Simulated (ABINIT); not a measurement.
# SnSe2 (P-3m1) in ABINIT: notebook

One crystal, SnSe2, is run at these levels: PBE, PBE+D3; tasks: relaxation of cell and atoms.

Everything below comes from runs of ABINIT 10.8.3 (patched build). Logs are shortened: lines on timing, memory, paths and dates and some standing lists are left out, and cuts for length are marked. The log counts tension as positive stress, the text compression.

### Step 1. The structure

The structure is trigonal, space group P-3m1 (No. 164). Conventional cell: a = 3.811 Å, b = 3.811 Å, c = 6.136 Å, α = 90.00°, β = 90.00°, γ = 120.00°. Sn (site symmetry -3m) is surrounded by 6 Se at 2.68 Å. Se (site symmetry 3m) is surrounded by 3 Sn at 2.68 Å.

### Step 2. Relaxation of cell and atoms, PBE

File run.py:

```python
import json, os
import numpy as np
from ase.constraints import FixSymmetry
from ase.optimize import BFGS
from ase.filters import FrechetCellFilter
from ase.units import GPa
from ase.calculators.abinit import Abinit, AbinitProfile
from ase import Atoms

atoms = Atoms(['Sn', 'Se', 'Se'],
              cell=[[3.811, 0.0, 0.0], [-1.9055, 3.3004228138, 0.0], [0.0, 0.0, 6.136]],
              scaled_positions=[[0.0, 0.0, 0.0], [0.6666666667, 0.3333333333, 0.751], [0.3333333333, 0.6666666667, 0.249]],
              pbc=True)

profile = AbinitProfile(command='abinit', pp_paths=[os.path.abspath('pseudos')])
params = dict(
    pps='pawxml', xc='PBE',
    chksymtnons=0,
    tolsym=1e-05,
    ecut=598.6505,
    pawecutdg=1197.301,
    pawxcdev=0,
    pawovlp=-1,
    kptopt=1,
    ngkpt=[5, 5, 3],
    nshiftk=1,
    shiftk=[0.0, 0.0, 0.0],
    ixc=11,
    nband=17,
    occopt=3,
    tsmear=0.05,
    nstep=100,
    tolvrs=1e-09,
    prtwf=0,
    prtden=0,
    ecutsm=0.5,
)

atoms.calc = Abinit(profile=profile, directory='run', **params)
atoms.set_constraint(FixSymmetry(atoms, symprec=1e-4))
opt = BFGS(FrechetCellFilter(atoms), trajectory='opt.traj')
converged = opt.run(fmax=0.05, steps=30)
print('converged', converged)
print('cell (A)', np.round(atoms.cell[:], 5).tolist())
energy = atoms.get_potential_energy()
forces = atoms.get_forces()
stress = atoms.get_stress()
print(f'energy {energy:.6f} eV')
print('forces (eV/A)')
print(np.round(forces, 5))
print('stress (GPa, Voigt, tension positive)', np.round(stress / GPa, 4))
json.dump(dict(energy=energy, forces=forces.tolist(), stress=stress.tolist(), cell=atoms.cell.tolist(), frac=atoms.get_scaled_positions(wrap=False).tolist()), open('results.json', 'w'))
```

Potentials or basis: JTH PAW PBE v2.0.

Launch:

```console
$ python run.py
```

Log:

```text
Step          Energy          fmax
BFGS:    0    -2419.165699        1.035204
BFGS:    1    -2419.210291        0.778457
BFGS:    2    -2419.264809        0.133768
BFGS:    3    -2419.266316        0.139958
BFGS:    4    -2419.267961        0.169496
BFGS:    5    -2419.270952        0.166929
BFGS:    6    -2419.274060        0.109920
BFGS:    7    -2419.276117        0.111622
BFGS:    8    -2419.276779        0.142530
BFGS:    9    -2419.277641        0.186197
BFGS:   10    -2419.279611        0.214452
BFGS:   11    -2419.284342        0.216650
BFGS:   12    -2419.288818        0.145755
BFGS:   13    -2419.291784        0.059828
BFGS:   14    -2419.293049        0.008471
converged True
cell (A) [[3.87926, -0.0, 0.0], [-1.93963, 3.35953, 0.0], [-0.0, -0.0, 6.92955]]
energy -2419.293049 eV
forces (eV/A)
[[ 0.      0.      0.    ]
 [-0.     -0.      0.0075]
 [ 0.      0.     -0.0075]]
stress (GPa, Voigt, tension positive) [-0.0185 -0.0185 -0.0071 -0.     -0.     -0.    ]
```

abinit.in:

```text
chksymtnons 0
ecut 598.6505 eV
ecutsm 0.5
ixc 11
kptopt 1
natom 3
nband 17
ngkpt
5 5 3
nshiftk 1
nsppol 1
nstep 100
occopt 3
pawecutdg 1197.301 eV
pawovlp -1
pawxcdev 0
prtden 0
prtwf 0
shiftk
0.0 0.0 0.0
tolsym 1e-05
tolvrs 1e-09
tsmear 0.05 eV
#Definition of the unit cell
acell
1.00000000000000 1.00000000000000 1.00000000000000 Angstrom
rprim
3.87925605009062 -0.00000000000000 0.00000000000000
-1.93962802504531 3.35953428716296 0.00000000000000
-0.00000000000000 -0.00000000000000 6.92954522663752
chkprim 0 # Allow non-primitive cells
#Definition of the atom types
ntypat 2
znucl 34 50
#Enumerate different atomic species
typat
 2 1 1
pseudos "./pseudos/Se.GGA_PBE-JTH.xml,
./pseudos/Sn.GGA_PBE-JTH.xml"
#Definition of the atoms
xcart
0.00000000000000 0.00000000000000 0.00000000000000
3.66536575333361 2.11619990436559 10.08904399878769
-0.00000000000000 4.23239980873119 3.00589865615782
chkexit 1 # abinit.exit file in the running directory terminates after the current SCF
```

abinit.abo:

```text
.Version 10.8.3 of ABINIT
 Symmetries : space group P-3 m 1 (#164); Bravais hP (primitive hexag.)
================================================================================
 Values of the parameters that define the memory need of the present run
     intxc =       0    ionmov =       0      iscf =      17    lmnmax =      18
     lnmax =       6     mgfft =      60  mpssoang =       3    mqgrid =    3911
     natom =       3  nloc_mem =       2    nspden =       1   nspinor =       1
    nsppol =       1      nsym =      12    n1xccc =       1    ntypat =       2
    occopt =       3   xclevel =       2
       mpw =        3040          nfft =       61440          nkpt =          12
 PAW method is used; the additional fine FFT grid is defined by:
   mgfftf=        80    nfftf =    162000
================================================================================
================================================================================

--------------------------------------------------------------------------------
------------- Echo of variables that govern the present computation ------------
--------------------------------------------------------------------------------
 -outvars: echo values of preprocessed input variables --------
            acell      1.8897261259E+00  1.8897261259E+00  1.8897261259E+00 Bohr
              amu      7.89600000E+01  1.18710000E+02
          chkexit           1
          chkprim           0
      chksymtnons           0
             ecut      2.20000001E+01 Hartree
           ecutsm      5.00000000E-01 Hartree
              ixc          11
         kptrlatt        5    0    0      0    5    0      0    0    3
          kptrlen      3.66536575E+01
            natom           3
            nband          17
            ngfft          32      32      60
          ngfftdg          45      45      80
             nkpt          12
            nstep         100
             nsym          12
           ntypat           2
           occopt           3
        pawecutdg      4.40000002E+01 Hartree
[... 190 lines left out ...]
iteration_state     : {dtset: 1, }
comment             : Components of total free energy in Hartree
kinetic             :  1.85292041402487E+01
hartree             :  4.20572230495310E+01
xc                  : -1.94444946699867E+01
Ewald energy        : -4.89655132053578E+01
psp_core            :  3.75900210056990E+00
local_psp           : -1.07295371288747E+02
PAW spherical_terms :  2.24525715476081E+01
internal            : -8.89073783261343E+01
'-kT*entropy'       : -1.37152293056297E-06
total_energy        : -8.89073796976573E+01
total_energy_eV     : -2.41929304907104E+03
...

--- !EnergyTermsDC
iteration_state     : {dtset: 1, }
comment             : '"Double-counting" decomposition of free energy'
band_energy         : -1.00464010291382E+01
Ewald energy        : -4.89655132053578E+01
psp_core            :  3.75900210056990E+00
xc_dc               : -4.98453577266530E+01
PAW spherical_terms :  1.61908890490069E+01
internal            : -8.89073808115722E+01
'-kT*entropy'       : -1.37152293056297E-06
total_energy_dc     : -8.89073821830951E+01
total_energy_dc_eV  : -2.41929311670325E+03
...

--- !EnergyTermsWithPAWCore
iteration_state     : {dtset: 1, }
comment             : 'Components of total free energy, including PAW core contributions'
Total energy        : -1.10375594704671E+04
Total energy DC     : -1.10375594729525E+04
Total energy (eV)   : -3.00347293963865E+05
Total energy DC (eV): -3.00347294031498E+05
...

 Cartesian components of stress tensor (hartree/bohr^3)
  sigma(1 1)= -6.30078088E-07  sigma(3 2)=  0.00000000E+00
  sigma(2 2)= -6.30078088E-07  sigma(3 1)=  0.00000000E+00
  sigma(3 3)= -2.42519049E-07  sigma(2 1)=  0.00000000E+00

-Cartesian components of stress tensor (GPa)         [Pressure=  1.4737E-02 GPa]
- sigma(1 1)= -1.85375373E-02  sigma(3 2)=  0.00000000E+00
- sigma(2 2)= -1.85375373E-02  sigma(3 1)=  0.00000000E+00
- sigma(3 3)= -7.13515677E-03  sigma(2 1)=  0.00000000E+00

== END DATASET(S) ==============================================================
================================================================================

 -outvars: echo values of variables after computation  --------
            acell      1.8897261259E+00  1.8897261259E+00  1.8897261259E+00 Bohr
           etotal     -8.8907382183E+01
            fcart      1.2243640445E-29  7.0688691069E-30 -0.0000000000E+00
                       8.5705483117E-29  9.1895298390E-29  1.4587022760E-04
                      -9.7949123562E-29 -9.8964167497E-29 -1.4587022760E-04
            rprim      3.8792560501E+00 -0.0000000000E+00  0.0000000000E+00
                      -1.9396280250E+00  3.3595342872E+00  0.0000000000E+00
                      -0.0000000000E+00 -0.0000000000E+00  6.9295452266E+00
           strten     -6.3007808759E-07 -6.3007808761E-07 -2.4251904913E-07
                       0.0000000000E+00  0.0000000000E+00  0.0000000000E+00
           xangst      0.0000000000E+00  0.0000000000E+00  0.0000000000E+00
                       1.9396280250E+00  1.1198447624E+00  5.3388921605E+00
                      -4.6345047192E-16  2.2396895248E+00  1.5906530662E+00
             xred      0.0000000000E+00  0.0000000000E+00  0.0000000000E+00
                       6.6666666667E-01  3.3333333333E-01  7.7045346929E-01
                       3.3333333333E-01  6.6666666667E-01  2.2954653071E-01
 Calculation completed.
```

Run time: 3.6 min. Hardware: 1 thread of Intel Xeon 6975P-C (Granite Rapids), shared host; peak memory 0.14 GiB.

Results:

| Quantity | Value |
| --- | --- |
| Free energy | -2419.2931 eV |
| Relaxed volume | 30.10 Å³/atom |
| Relaxed cell | a = 3.879 Å, b = 3.879 Å, c = 6.930 Å, α = 90.00°, β = 90.00°, γ = 120.00° |
| Space group after relaxing (to 0.05 Å) | P-3m1 (No. 164) |
| Energy gained by relaxing | 42.4 meV/atom |
| Ionic steps | 15 |
| Pressure after relaxing | 0.0 GPa |
| Largest force after relaxing | 0.008 eV/Å |
| Band gap on the k mesh | 0.88 eV, indirect (least direct gap 1.17 eV) |
| Valence electrons inside the program's atomic spheres | Sn 11.82; Se 3.91 |

Forces on the atoms (eV/Å):
```
Sn   0.000  0.000  0.000
Se   0.000  0.000  0.008
Se   0.000  0.000 -0.008
```

The path:
```
step  energy change (eV)  largest force (eV/Å)  pressure (GPa)  volume (Å³)
   1              0.0000                0.7453            5.65        77.18
   2             -0.0446                0.4983            4.20        78.19
   3             -0.0991                0.0876            0.79        81.05
   4             -0.1006                0.1371            0.44        81.47
   5             -0.1023                0.1657            0.12        82.03
   6             -0.1053                0.1625           -0.23        82.93
   7             -0.1084                0.1066           -0.31        83.79
   8             -0.1104                0.0292           -0.23        84.43
   9             -0.1111                0.0152           -0.08        84.52
  10             -0.1119                0.0710            0.17        84.55
  11             -0.1139                0.1061            0.42        84.63
  12             -0.1186                0.1362            0.68        85.47
  13             -0.1231                0.1037            0.69        86.97
  14             -0.1261                0.0361            0.32        88.51
  15             -0.1273                0.0075            0.01        90.31
```

Final structure:
```cif
data_structure
_symmetry_space_group_name_H-M 'P 1'
_symmetry_Int_Tables_number 1
_cell_length_a 3.8793
_cell_length_b 3.8793
_cell_length_c 6.9295
_cell_angle_alpha 90.000
_cell_angle_beta 90.000
_cell_angle_gamma 120.000
_cell_volume 90.31
loop_
_atom_site_label
_atom_site_type_symbol
_atom_site_fract_x
_atom_site_fract_y
_atom_site_fract_z
_atom_site_occupancy
Sn1 Sn 0.00000 0.00000 0.00000 1
Se1 Se 0.66667 0.33333 0.77045 1
Se2 Se 0.33333 0.66667 0.22955 1
```

Levels at points of the mesh, in eV from the valence-band top:
```csv
k point,band 11,band 12,band 13,band 14,band 15,band 16
"(0.00, 0.00, 0.00)",-0.45,-0.11,-0.11,1.08,3.08,4.60
```

Caveat: the volume moved by over 15 %; the log and the count of SCF iterations are those of the last ABINIT call alone; spin-orbit coupling is left out, which moves the levels of the heavy elements; an odd mesh through Γ misses points on the zone boundary, where band edges often lie; this functional lacks dispersion, which binds the layers, so the pressure and a relaxed spacing across them are unreliable, and here the layers came unbound. PBE usually gives volumes a little too large and moduli too small.

### Step 3. Relaxation of cell and atoms, PBE+D3

run.py, as its differences from that of step 2:

```diff
@@ -6,2 +6,4 @@
 from ase.units import GPa
+from ase.calculators.mixing import SumCalculator
+from dftd3.ase import DFTD3
 from ase.calculators.abinit import Abinit, AbinitProfile
@@ -38,3 +40,3 @@
 
-atoms.calc = Abinit(profile=profile, directory='run', **params)
+atoms.calc = SumCalculator([Abinit(profile=profile, directory='run', **params), DFTD3(method='pbe', damping='d3zero')])
 atoms.set_constraint(FixSymmetry(atoms, symprec=1e-4))
```

Potentials or basis: JTH PAW PBE v2.0.

Launch:

```console
$ python run.py
```

Log:

```text
Step          Energy          fmax
BFGS:    0    -2419.854911        0.822463
BFGS:    1    -2419.888086        0.596981
BFGS:    2    -2419.925549        0.068638
BFGS:    3    -2419.925937        0.037531
converged True
cell (A) [[3.85664, -0.0, -0.0], [-1.92832, 3.33995, -0.0], [-0.0, 0.0, 6.22765]]
energy -2419.925937 eV
forces (eV/A)
[[ 0.       0.       0.     ]
 [ 0.      -0.       0.02766]
 [-0.      -0.      -0.02766]]
stress (GPa, Voigt, tension positive) [-0.2249 -0.2249 -0.0095  0.      0.      0.    ]
```

abinit.in:

```text
chksymtnons 0
ecut 598.6505 eV
ecutsm 0.5
ixc 11
kptopt 1
natom 3
nband 17
ngkpt
5 5 3
nshiftk 1
nsppol 1
nstep 100
occopt 3
pawecutdg 1197.301 eV
pawovlp -1
pawxcdev 0
prtden 0
prtwf 0
shiftk
0.0 0.0 0.0
tolsym 1e-05
tolvrs 1e-09
tsmear 0.05 eV
#Definition of the unit cell
acell
1.00000000000000 1.00000000000000 1.00000000000000 Angstrom
rprim
3.85663908003152 -0.00000000000000 -0.00000000000000
-1.92831954001576 3.33994741653515 -0.00000000000000
-0.00000000000000 0.00000000000000 6.22765000307616
chkprim 0 # Allow non-primitive cells
#Definition of the atom types
ntypat 2
znucl 34 50
#Enumerate different atomic species
typat
 2 1 1
pseudos "./pseudos/Se.GGA_PBE-JTH.xml,
./pseudos/Sn.GGA_PBE-JTH.xml"
#Definition of the atoms
xcart
0.00000000000000 0.00000000000000 0.00000000000000
3.64399581372963 2.10386196398267 8.76085301819035
-0.00000000000000 4.20772392796535 3.00769989519109
chkexit 1 # abinit.exit file in the running directory terminates after the current SCF
```

abinit.abo:

```text
.Version 10.8.3 of ABINIT
 Symmetries : space group P-3 m 1 (#164); Bravais hP (primitive hexag.)
================================================================================
 Values of the parameters that define the memory need of the present run
     intxc =       0    ionmov =       0      iscf =      17    lmnmax =      18
     lnmax =       6     mgfft =      50  mpssoang =       3    mqgrid =    3515
     natom =       3  nloc_mem =       2    nspden =       1   nspinor =       1
    nsppol =       1      nsym =      12    n1xccc =       1    ntypat =       2
    occopt =       3   xclevel =       2
       mpw =        2677          nfft =       51200          nkpt =          12
 PAW method is used; the additional fine FFT grid is defined by:
   mgfftf=        72    nfftf =    145800
[... 270 lines left out ...]
           etotal     -8.8906122804E+01
            fcart     -0.0000000000E+00  2.2753036667E-28 -0.0000000000E+00
                      -1.4778530825E-28 -5.4038462085E-28  6.7713305531E-04
                       1.4778530825E-28  3.1285425418E-28 -6.7713305531E-04
            rprim      3.8566390800E+00 -0.0000000000E+00 -0.0000000000E+00
                      -1.9283195400E+00  3.3399474165E+00 -0.0000000000E+00
                      -0.0000000000E+00  0.0000000000E+00  6.2276500031E+00
           strten     -4.6571268275E-05 -4.6571268275E-05 -4.3359813848E-05
                       0.0000000000E+00  0.0000000000E+00  0.0000000000E+00
           xangst      0.0000000000E+00  0.0000000000E+00  0.0000000000E+00
                       1.9283195400E+00  1.1133158055E+00  4.6360437623E+00
                       3.5681079203E-16  2.2266316110E+00  1.5916062408E+00
             xred      0.0000000000E+00  0.0000000000E+00  0.0000000000E+00
                       6.6666666667E-01  3.3333333333E-01  7.4442907999E-01
                       3.3333333333E-01  6.6666666667E-01  2.5557092001E-01
 Calculation completed.
```

Run time: 55 s. Hardware: 1 thread of Intel Xeon 6975P-C (Granite Rapids), shared host; peak memory 0.13 GiB.

Results:

| Property | Result |
| --- | --- |
| Free energy | -2419.9260 eV |
| Relaxed volume | 26.74 Å³/atom |
| Relaxed cell | a = 3.857 Å, b = 3.857 Å, c = 6.228 Å, α = 90.00°, β = 90.00°, γ = 120.00° |
| Space group after relaxing (to 0.05 Å) | P-3m1 (No. 164) |
| Energy gained by relaxing | 23.7 meV/atom |
| Ionic steps | 4 |
| Pressure after relaxing | 0.2 GPa |
| Largest force after relaxing | 0.028 eV/Å |
| Band gap on the k mesh | 0.68 eV, indirect (least direct gap 0.98 eV) |
| Valence electrons inside the program's atomic spheres | Sn 11.84; Se 3.92 |
| Dispersion energy per atom | -0.222 eV |

Forces on the atoms (eV/Å):
```
Sn   0.000  0.000  0.000
Se   0.000  0.000  0.028
Se   0.000  0.000 -0.028
```

Stress tensor (GPa, compression positive):
```
0.22 0.00 0.00
0.00 0.22 0.00
0.00 0.00 0.01
```

The path:
| step | energy change (eV) | largest force (eV/Å) | pressure (GPa) | volume (Å³) |
| --- | --- | --- | --- | --- |
| 1 | 0.0000 | 0.7680 | 4.39 | 77.18 |
| 2 | -0.0332 | 0.5415 | 3.17 | 77.96 |
| 3 | -0.0706 | 0.0074 | 0.36 | 80.03 |
| 4 | -0.0710 | 0.0277 | 0.15 | 80.22 |

Final structure:
```cif
data_structure
_symmetry_space_group_name_H-M 'P 1'
_symmetry_Int_Tables_number 1
_cell_length_a 3.8566
_cell_length_b 3.8566
_cell_length_c 6.2276
_cell_angle_alpha 90.000
_cell_angle_beta 90.000
_cell_angle_gamma 120.000
_cell_volume 80.22
loop_
_atom_site_label
_atom_site_type_symbol
_atom_site_fract_x
_atom_site_fract_y
_atom_site_fract_z
_atom_site_occupancy
Sn1 Sn 0.00000 0.00000 0.00000 1
Se1 Se 0.66667 0.33333 0.74443 1
Se2 Se 0.33333 0.66667 0.25557 1
```

Levels at points of the mesh, in eV from the valence-band top:
```csv
k point,band 11,band 12,band 13,band 14,band 15,band 16
"(0.00, 0.00, 0.00)",-0.25,-0.25,-0.05,0.93,3.10,4.65
```

Caveat: the log and the count of SCF iterations are those of the last ABINIT call alone; spin-orbit coupling is left out, which moves the levels of the heavy elements; an odd mesh through Γ misses points on the zone boundary, where band edges often lie.
